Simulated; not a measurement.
## Bands of CsH

```
Cs H
1.0
     0.00000    3.19125    3.19125
     3.19125    0.00000    3.19125
     3.19125    3.19125    0.00000
Cs H
1 1
Direct
  0.00000 0.00000 0.00000
  0.50000 0.50000 0.50000
```

Atoms are numbered in the order listed.

The cell is the one relaxed in the Materials Project (mp-1057286), not relaxed further here; entries there can be hypothetical.

No spin–orbit coupling, which matters for the heavy atoms here.

Theory: DFT, PBE, all-electron LAPW, scalar-relativistic.

Settings: a Γ-centred 7×7×7 k mesh, Fermi–Dirac smearing of 0.02 eV, basis error target 0.5 meV/atom, no spin polarisation.

Points in fractions of the reciprocal vectors of this cell: Γ (0, 0, 0), X (0.5, 0, 0.5), U (0.625, 0.25, 0.625), K (0.375, 0.375, 0.75), L (0.5, 0.5, 0.5), W (0.5, 0.25, 0.75). The path joins them by straight lines in the order Γ–X–U–K–Γ–L–W–X; legs that retrace an earlier one aren't tabulated. Energies are in eV from the top of the valence band.

(1) Metal or insulator at this level of theory?

(2) Tabulate bands 10 to 15, counted from the lowest band of the run, along the path.

Answers

(1) An insulator or semiconductor: gap 2.33 eV, direct at L (0.5, 0.5, 0.5).

(2) 
```
k (1/Å)  point  band 10  band 11  band 12  band 13  band 14  band 15
   0.00      Γ    -7.88    -7.88    -7.88    -1.68     5.24     5.24
   0.20           -7.97    -7.91    -7.91    -1.49     4.89     5.37
   0.39           -8.18    -7.98    -7.98    -1.10     4.25     4.53
   0.59           -8.39    -8.06    -8.06    -0.92     3.69     4.45
   0.79           -8.53    -8.12    -8.12    -1.04     3.34     5.16
   0.98      X    -8.58    -8.15    -8.15    -1.13     3.22     5.69
   1.05           -8.57    -8.16    -8.14    -1.11     3.24     5.64
   1.12           -8.56    -8.19    -8.14    -1.06     3.30     5.51
   1.19           -8.54    -8.23    -8.12    -0.97     3.39     5.33
   1.26           -8.50    -8.29    -8.11    -0.87     3.47     5.12
   1.33      U    -8.46    -8.35    -8.09    -0.75     3.50     4.90
   1.45           -8.45    -8.35    -8.10    -0.68     3.58     4.70
   1.57           -8.45    -8.32    -8.12    -0.62     3.75     4.40
   1.69           -8.45    -8.32    -8.12    -0.62     3.75     4.40
   1.81           -8.45    -8.35    -8.10    -0.68     3.58     4.70
   1.94      K    -8.46    -8.35    -8.09    -0.75     3.50     4.90
   2.14           -8.48    -8.31    -8.02    -0.44     3.35     4.38
   2.35           -8.45    -8.15    -7.95    -0.49     3.42     4.18
   2.56           -8.26    -8.00    -7.91    -0.95     4.12     4.38
   2.77           -8.00    -7.91    -7.89    -1.46     4.89     5.07
   2.98      Γ    -7.88    -7.88    -7.88    -1.68     5.24     5.24
   3.15           -7.97    -7.89    -7.89    -1.53     4.91     5.32
   3.32           -8.19    -7.91    -7.91    -1.14     4.09     5.36
   3.49           -8.44    -7.94    -7.94    -0.64     3.24     5.13
   3.66           -8.63    -7.96    -7.96    -0.20     2.60     4.89
   3.83      L    -8.70    -7.97    -7.97     0.00     2.33     4.80
   3.97           -8.68    -8.01    -7.98    -0.08     2.47     4.76
   4.11           -8.62    -8.12    -8.02    -0.27     2.86     4.64
   4.25           -8.53    -8.24    -8.07    -0.49     3.38     4.46
   4.39           -8.43    -8.34    -8.14    -0.65     3.93     4.30
   4.53      W    -8.37    -8.37    -8.19    -0.71     4.24     4.24
   4.63           -8.44    -8.30    -8.19    -0.75     3.90     4.62
   4.73           -8.50    -8.24    -8.18    -0.86     3.61     5.00
   4.82           -8.54    -8.19    -8.16    -0.99     3.40     5.34
   4.92           -8.57    -8.16    -8.15    -1.09     3.26     5.60
   5.02      X    -8.58    -8.15    -8.15    -1.13     3.22     5.69
```

Time and hardware: the run behind this (2 atoms in its input) took 2.1 s (wall time) on one thread (processor not recorded). Launch command: `dft run input.yaml --threads 1 --pin off --max-ram 2048MiB --backend cpu --events-out ev --progress --plain --runs-dir out`. The program was a development build.
